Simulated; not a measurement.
**TaRu: one crystal by all-electron and frozen-core methods**

Aim: solve TaRu at one geometry with LAPW, all electrons, PAW on the default files and datasets made for this crystal, and see where they agree.

Program: an electronic-structure code. Level of theory: DFT PBE, scalar-relativistic. These are calculated values, not measurements.

## 1. The starting structure

Symmetry: Pm-3m, No. 221, cubic system. Conventional cell: a = 3.187 Å, b = 3.187 Å, c = 3.187 Å, α = 90.00°, β = 90.00°, γ = 90.00°. Ta (site symmetry m-3m) has 8 Ru at 2.76 Å as nearest neighbours. Ru (site symmetry m-3m) has 8 Ta at 2.76 Å as nearest neighbours.

Coordinates:

```cif
data_structure
_symmetry_space_group_name_H-M 'Pm-3m'
_symmetry_Int_Tables_number 221
_cell_length_a 3.1870
_cell_length_b 3.1870
_cell_length_c 3.1870
_cell_angle_alpha 90.000
_cell_angle_beta 90.000
_cell_angle_gamma 90.000
_cell_volume 32.37
loop_
_atom_site_label
_atom_site_type_symbol
_atom_site_symmetry_multiplicity
_atom_site_Wyckoff_symbol
_atom_site_fract_x
_atom_site_fract_y
_atom_site_fract_z
_atom_site_occupancy
Ta1 Ta 1 b 0.50000 0.50000 0.50000 1
Ru1 Ru 1 a 0.00000 0.00000 0.00000 1
```

The file gives the conventional cell by its symmetry; the runs use the cell typed in the input.

The cell is a deposited one (Crystallography Open Database entry 1537690); the temperature and pressure of the measurement aren't taken into account, and nothing was relaxed.

Atoms are numbered in the order of the input: Ta1, Ru2.

## 2. LAPW, all electrons

File input.yaml:

```yaml
crystal:
  lattice:
    - [3.187, 0.0, 0.0]
    - [0.0, 3.187, 0.0]
    - [0.0, 0.0, 3.187]
  atoms:
    - { symbol: Ta, position: [0.5, 0.5, 0.5] }
    - { symbol: Ru, position: [0.0, 0.0, 0.0] }
kpoints:
  mp_grid: { grid: [13, 13, 13] }
  band_path:
    path:
      - [0.0, 0.0, 0.0]
      - [0.0, 0.5, 0.0]
      - [0.5, 0.5, 0.0]
      - [0.0, 0.0, 0.0]
      - [0.5, 0.5, 0.5]
      - [0.0, 0.5, 0.0]
      - [0.5, 0.5, 0.5]
      - [0.5, 0.5, 0.0]
    npoints: 8
scf:
  occupations: { method: fermi_dirac, width: 0.03 }
hamiltonian:
  xc: pbe
  pseudopotentials: { kind: all_electron, lapw: { basis_error: 0.00025 } }
output:
  forces: true
  stress: true
  eigenvalues: true
  populations: true
  dos: { projected: true, de: 0.2, e_range: [-14, 8] }
```

Standard output, cut to the lines that bear on the results:

```text
Ta: projections on atomic orbitals take those of the free atom 1s2 2s2 2p6 3s2 3p6 3d10 4s2 4p6 4d10 4f14 5s2 5p6 5d3 6s2, of charge +0.00 (hamiltonian.pseudopotentials.projection_atoms)
Ru: projections on atomic orbitals take those of the free atom 1s2 2s2 2p6 3s2 3p6 3d10 4s2 4p6 4d7 5s1, of charge +0.00 (hamiltonian.pseudopotentials.projection_atoms)
LAPW: plane waves up to 9.061 Å⁻¹, error target 2.5e-4 eV per atom; small_component_spin mean_spin; Ru in spheres of 1.344 Å, 32 of its electrons in bands, Dirac shells []; Ta in spheres of 1.416 Å, 43 of its electrons in bands, Dirac shells []
[...]
Pseudopotentials: kind: all_electron
Pseudopotential: Ta, LAPW, valence charge 43, Koelling and Harmon's equation, gaussian nucleus
Pseudopotential: Ru, LAPW, valence charge 32, Koelling and Harmon's equation, gaussian nucleus
Functional definition: PBE
[...]
Crystal: 2 atoms, lattice volume = 32.370 Å³
Basis set: ecut = 312.77982910788705 eV, 437 PW (Γ), exchange–correlation at level 2
Bands: 45, of which v1, the nominal top of the filled ones, is band 38 counted from 1 (37 counted from 0)
Symmetry: 48 space group operations
Space group: Pm-3m (ITA 221), of the structure as read, at distance tolerance 3.2e-5 Å
k-points: 84 of 2197
[...]
SCF iter   1: F=—  HF=-547865.813851 eV  |F-HF|=—  |Δ(HF+E_count)|=         —  Δρ=5.97e-2  dr2=1.30e0  ethr=1.73e-3  ⟨swp⟩=2.0  Hψ=22597  notcnv=0
[...]
the basis was enlarged: its passes take 513.3 KiB over the memory plan, 1 of 1 planned eigensolver slots
[...]
SCF iter  12: F=-547864.831237 eV  HF=-547864.831237 eV  |F-HF|=1.07e-7  |Δ(HF+E_count)|=   9.07e-8  Δρ=1.26e-5  dr2=9.46e-8  ethr=1.14e-9  ⟨swp⟩=2.0  Hψ=11171  notcnv=0
[...]
NSCF: frozen V_eff on 57 k-points
SCF converged after 12 iterations
Free energy (F): -547864.831237 eV
[...]
E sigma→0 (E₀):  -547864.825933 eV
Entropy (-TS):   -0.010607 eV (-5.303 meV/atom)
Fermi energy:    25.493331 eV
[...]
--- Forces (eV/Å), atoms counted from 1 ---
  atom   1  Ta     0.00000000    -0.00000000     0.00000000
  atom   2  Ru     0.00000000     0.00000000    -0.00000000
[...]
--- Stress (GPa, compression-positive) ---
       -3.098566      -0.000000       0.000000
       -0.000000      -3.098566       0.000000
        0.000000       0.000000      -3.098566
  P = ⅓ Tr σ = -3.0986 GPa (-30.986 kbar)
--- Band table (eV; the first three rows and the last of 84) ---
[...]
--- Löwdin populations: 2 sites ---
  site symbol       q [e]
     0     Ta     72.6971
     1     Ru     44.0906
  spilling = 0.001815 (of n_electrons = 117.000000)
```

Run time: 45 s. Hardware: 1 thread, shared host.

This run gives: pressure -3.10 GPa; no gap.

At the corners of the path (eV, zero at the Fermi level):

```tsv
point	band 35	band 36	band 37	band 38	band 39	band 40	band 41
Γ	-2.37	-2.37	-2.37	0.96	0.96	3.96	3.96
X	-2.37	-2.37	-2.34	-1.40	-0.04	-0.04	0.76
M	-4.03	-0.39	0.06	0.47	0.47	1.57	4.00
Γ	-2.37	-2.37	-2.37	0.96	0.96	3.96	3.96
R	-2.94	-2.94	-2.94	-0.31	-0.31	4.18	4.18
X	-2.37	-2.37	-2.34	-1.40	-0.04	-0.04	0.76
R	-2.94	-2.94	-2.94	-0.31	-0.31	4.18	4.18
M	-4.03	-0.39	0.06	0.47	0.47	1.57	4.00
```

States per cell in windows of 1 eV (zero at the Fermi level; grid of 0.20 eV, so sharp peaks spill over the borders):

```tsv
from	to	total	Ru 4d	Ta 5d	Ta 6s
-9	-8	0.04	0.00	0.00	0.02
-8	-7	0.17	0.00	0.00	0.08
-7	-6	0.35	0.04	0.03	0.15
-6	-5	1.70	0.71	0.48	0.31
-5	-4	2.15	1.16	0.75	0.05
-4	-3	3.26	2.24	0.92	0.01
-3	-2	3.22	2.04	0.84	0.11
-2	-1	1.04	0.61	0.26	0.06
-1	0	0.70	0.32	0.31	0.02
0	1	3.44	1.41	1.80	0.06
1	2	2.26	0.61	1.41	0.02
2	3	0.98	0.18	0.71	0.02
3	4	1.96	0.37	1.47	0.04
4	5	0.79	0.09	0.40	0.15
```

## 3. PAW on the default files

input.yaml, as its differences from that of step 2:

```diff
@@ -25,3 +25,3 @@
   xc: pbe
-  pseudopotentials: { kind: all_electron, lapw: { basis_error: 0.00025 } }
+  pseudopotentials: { kind: paw }
 output:
@@ -30,3 +30,5 @@
   eigenvalues: true
+  efg: { contact_densities: true }
   populations: true
+  bader: true
   dos: { projected: true, de: 0.2, e_range: [-14, 8] }
```

Standard output:

```text
Ru, Ta: output.efg is read without spin–orbit coupling, which moves field gradients at and beside such atoms by some per cent and up to a factor of two; PAW files take it under magnetization.noncollinear and magnetization.spin_orbit
Engine: dft
Pseudopotentials: kind: paw
Pseudopotential: Ta, paw, valence charge 13, recommended cutoff 420 eV (normal)
Pseudopotential: Ru, paw, valence charge 16, recommended cutoff 420 eV (normal)
[... 1 set-up line as earlier in the session ...]
  parameter kappa = 0.804
  parameter beta = 0.06672455060314922
  exchange = pbe_x(kappa = kappa, mu = beta*pi^2/3)
  correlation = pbe_c(beta = beta)
Crystal: 2 atoms, lattice volume = 32.370 Å³
Basis set: ecut = 420 eV, 619 PW (Γ), exchange–correlation on 48×48×48 points (8 copies of the dense FFT grid, shifted against one another)
Bands: 19, of which v1, the nominal top of the filled ones, is band 15 counted from 1 (14 counted from 0)
[... 2 set-up lines as earlier in the session ...]
k-points: 84 of 2197
Non-local potential: Ta, projectors of the file, l = 0: 3, l = 1: 2, l = 2: 2, l = 3: 1
Non-local potential: Ru, projectors of the file, l = 0: 3, l = 1: 2, l = 2: 2, l = 3: 1
PAW form: soft (Blöchl's): semilocal exchange-correlation on the pseudo side does not see the compensation charge
PAW one-centre angular grid: Ta, 590 points (default); XC on 64 Gauss nodes
PAW one-centre angular grid: Ru, 590 points (default); XC on 64 Gauss nodes
Initial density: superposition of atomic densities (neutral atoms: chi_scale 0, normalization atom), corrected by the library's trained network
Initial wavefunctions: pseudopotential atomic-orbital guess
Functional: x = pbe(κ = 0.804, μ = 0.2195149727645171), c = pbe(β = 0.06672455060314922)
SCF iter   1: F=—  HF=-15811.484166 eV  |F-HF|=—  |Δ(HF+E_count)|=         —  Δρ=2.76e-3  dr2=8.23e-4  ethr=1.77e-3  ⟨swp⟩=5.8  Hψ=6831  notcnv=0
preconditioner: auto → none  [metal: Δε(μ)=0.009 eV  Ē_g=5.416 eV  σ=0.030 eV  W_gap=0.07  n_scr=6 (ndim 8)  ℏωp=23.5 eV  f_vac=0.000  D(μ)=3.62/eV (n_scr^D=56)  sad-step TF]
SCF iter   2: F=—  HF=-15811.485358 eV  |F-HF|=—  |Δ(HF+E_count)|=   1.19e-3  Δρ=1.66e-3  dr2=3.82e-4  ethr=2.84e-6  ⟨swp⟩=2.1  Hψ=3461  notcnv=0
SCF iter   3: F=—  HF=-15811.485423 eV  |F-HF|=—  |Δ(HF+E_count)|=   6.42e-5  Δρ=2.54e-4  dr2=1.76e-5  ethr=1.32e-6  ⟨swp⟩=1.2  Hψ=1797  notcnv=0
SCF iter   4: F=—  HF=-15811.485415 eV  |F-HF|=—  |Δ(HF+E_count)|=   7.13e-6  Δρ=1.11e-4  dr2=4.02e-6  ethr=6.08e-8  ⟨swp⟩=2.0  Hψ=2780  notcnv=0
iter 5 did not close the SCF: its close was put off for the readings that it lacked (scf_convergence_deferred on its scf_iter line)
SCF iter   5: F=-15811.485415 eV  HF=-15811.485415 eV  |F-HF|=3.51e-8  |Δ(HF+E_count)|=   1.85e-9  Δρ=2.73e-5  dr2=7.29e-8  ethr=1.39e-8  ⟨swp⟩=1.1  Hψ=1619  notcnv=0
SCF iter   6: F=-15811.485415 eV  HF=-15811.485415 eV  |F-HF|=4.65e-9  |Δ(HF+E_count)|=   2.30e-8  Δρ=6.17e-6  dr2=6.55e-9  ethr=2.51e-10  ⟨swp⟩=2.8  Hψ=5982  notcnv=0
SCF 1 converged in 6 iterations: F = -15811.485415 eV  dr2 = 6.55e-9
NSCF: frozen V_eff on 57 k-points
SCF converged after 6 iterations
Free energy (F): -15811.485415 eV
Harris-Foulkes:  -15811.485415 eV  (|F-HF|=4.65e-9)
Internal energy: -15811.474804 eV  (E = F + TS)
E sigma→0 (E₀):  -15811.480110 eV
Entropy (-TS):   -0.010611 eV (-5.306 meV/atom)
Fermi energy:    21.122749 eV
--- Per-component energies (eV) ---
  E_band       = -187.127520
  E_kinetic    = 879.006584
  E_local      = -1961.957702  (includes V_loc(G=0)·N_el)
  E_nonlocal   = 357.302482
  E_hartree    = 658.019344
  E_xc         = -408.752913
  E_vxc        = -442.889578  (∫ρ·V_xc dr)
  E_paw        = -11857.271388  (= ΣΔE_a)
  E_vpaw       = -334.625595  (= ΣTr[D̂ρ^β])
  E_aug_tail   = -0.000057  (compensation charges beyond the density's cutoff)
  E_ewald      = -3477.821154
  E_smearing   = -0.010611  (= −TS)
  E_closure    = 0.000000  (closes the sum)
  Σ components = -15811.485415   (vs F -15811.485415, Δ=0.00e0)
--- Forces (eV/Å), atoms counted from 1 ---
  atom   1  Ta     0.00000000    -0.00000000     0.00000000
  atom   2  Ru    -0.00000000     0.00000000     0.00000000
  max |Σ_I F_I| component: 2.85e-29 eV/Å
--- Stress (GPa, compression-positive) ---
       -3.207606      -0.000000       0.000000
        0.000000      -3.207606       0.000000
        0.000000       0.000000      -3.207606
  P = ⅓ Tr σ = -3.2076 GPa (-32.076 kbar)
--- PAW observables at the nuclei: V_zz in 10²¹ V/m², potentials from the cell's mean, atoms counted from 1 ---
  atom   1  Ta V_zz =    +0.000000   η = 0.0000   by run symmetry: forbidden
            electrostatic potential = -14500.628989 V   contact ρ = 8154567.880813 e/Å³
  atom   2  Ru V_zz =    -0.000000   η = 0.0000   by run symmetry: forbidden
            electrostatic potential = -6804.961525 V   contact ρ = 719492.722955 e/Å³
--- Band table (eV; the first three rows and the last of 84) ---
  k-point 0: bands = ["-52.0595", "-47.5587", "-22.0383", "-22.0383", "-22.0383", "-13.9068", "-13.9068", "-13.9068", "12.3218", "15.2927", "15.2927", "18.7557", "18.7557", "18.7557", "22.0848", "22.0848", "25.0861", "25.0861", "25.0861"]
  k-point 1: bands = ["-52.0590", "-47.5582", "-22.0435", "-22.0373", "-22.0373", "-13.9255", "-13.9068", "-13.9068", "12.4519", "15.3577", "15.3909", "18.7438", "18.7438", "18.7982", "21.9352", "22.1373", "24.6457", "24.6457", "24.9968"]
  k-point 2: bands = ["-52.0577", "-47.5568", "-22.0579", "-22.0346", "-22.0346", "-13.9769", "-13.9068", "-13.9068", "12.8309", "15.5508", "15.6647", "18.7160", "18.7160", "18.9215", "21.5158", "22.2762", "23.7530", "23.7530", "24.7463"]
  k-point 83: bands = ["-52.0382", "-47.5258", "-22.1123", "-22.1115", "-22.1115", "-14.1624", "-14.1624", "-14.1604", "17.1887", "17.3437", "17.3437", "18.1963", "18.1963", "18.2370", "20.8615", "20.8615", "25.1735", "25.1735", "28.2217"]
--- Löwdin populations: 2 sites ---
  site symbol       q [e]
     0     Ta     12.6632
     1     Ru     16.1128
  spilling = 0.007724 (of n_electrons = 29.000000)
--- Bader charges: 2 sites ---
  site symbol  charge [e]  shift [e]
     0     Ta      1.0855     0.0012
     1     Ru     -1.0855     0.0012
  estimated error of the sums over rays = 3.3e-4 e
```

Wall time 19 s (1 thread, shared host).

Read from it: pressure -3.21 GPa; no gap.

```tsv
atom	Bader charge (e)	basin volume (Å³)
Ta1	+1.09	14.20
Ru2	-1.09	18.17
```

## 4. Datasets made for this crystal

input.yaml, as its differences from that of step 3:

```diff
@@ -25,3 +25,3 @@
   xc: pbe
-  pseudopotentials: { kind: paw }
+  pseudopotentials: { kind: all_electron, datasets: crystal }
 output:
@@ -31,4 +31 @@
   efg: { contact_densities: true }
-  populations: true
-  bader: true
-  dos: { projected: true, de: 0.2, e_range: [-14, 8] }
```

Standard output, cut to the lines that bear on the results:

```text
[...]
band count auto-derived: 21 (N_el = 29.0; filled up to band 15; 19 by the electrons, moments and atoms)
Ru, Ta: output.efg is read without spin–orbit coupling, which moves field gradients at and beside such atoms by some per cent and up to a factor of two; PAW files take it under magnetization.noncollinear and magnetization.spin_orbit
[...]
[... 1 set-up line as earlier in the session ...]
Pseudopotential: Ta, paw, valence charge 27, recommended cutoff 260 eV (normal), Koelling and Harmon's equation, gaussian nucleus
Pseudopotential: Ru, paw, valence charge 16, recommended cutoff 260 eV (normal), Koelling and Harmon's equation, gaussian nucleus
[... 1 set-up line as earlier in the session ...]
[...]
Crystal: 2 atoms, lattice volume = 32.370 Å³
Basis set: ecut = 260 eV, 305 PW (Γ), exchange–correlation on 36×36×36 points (8 copies of the dense FFT grid, shifted against one another)
[...]
--- Stress (GPa, compression-positive) ---
       -3.098651       0.000000       0.000000
        0.000000      -3.098651       0.000000
        0.000000       0.000000      -3.098651
  P = ⅓ Tr σ = -3.0987 GPa (-30.987 kbar)
  It holds what live shells' own plane waves past their cutoff add
--- PAW observables at the nuclei: V_zz in 10²¹ V/m², potentials from the cell's mean, atoms counted from 1 ---
  atom   1  Ta V_zz =    +0.000000   η = 0.0000   by run symmetry: forbidden
            electrostatic potential = -14500.599091 V   contact ρ = 8150707.811890 e/Å³
  atom   2  Ru V_zz =    +0.000000   η = 0.0000   by run symmetry: forbidden
            electrostatic potential = -6805.120823 V   contact ρ = 719527.964053 e/Å³
--- Band table (eV; the first three rows and the last of 84) ---
  k-point 0: bands = ["-47.6876", "-43.1856", "-17.6657", "-17.6657", "-17.6657", "-9.5373", "-9.5373", "-9.5373", "16.6901", "19.6642", "19.6642", "23.1263", "23.1263", "23.1263", "26.4564", "26.4564", "29.4582", "29.4582", "29.4582"]
[...]
```

Wall time 34 s (1 thread, shared host).

This run gives: pressure -3.10 GPa; no gap.

```tsv
atom	contact density (e/Å³)
Ta1	8150708
Ru2	719528
```

## 5. Comparison

| method | pressure (GPa) | SCF cycles, all passes |
| --- | --- | --- |
| LAPW | -3.10 | 12 |
| PAW | -3.21 | 6 |
| crystal datasets | -3.10 | 10 |

## 6. What came out

| quantity | value |
| --- | --- |
| pressure | LAPW -3.10, PAW -3.21, crystal datasets -3.10 GPa |
| gap (LAPW) | none |
| Bader charges (PAW) | Ta1 +1.09, Ru2 -1.09 e |

At this geometry the cell is under tension of 3.1 GPa, so it would shrink if let go. With 75 electrons in the bands of a cell, and no spin, a band must be partly filled: it is a metal at this level. Within 0.3 eV of the Fermi level the largest projected share is Ru 4d (50 %). The projection holds only the free atom's occupied shells (Ta 6s, Ta 5d, Ru 5s, Ru 4d in this range). PAW lies -0.11 GPa from LAPW in pressure. LAPW took about 2.3 times as long as PAW (45 s against 19 s, on a shared host and with the outputs that each input asks for). Spin-orbit coupling is left out, though the cell holds Ta; in elements this heavy it can shift bands and gaps by tenths of an eV.
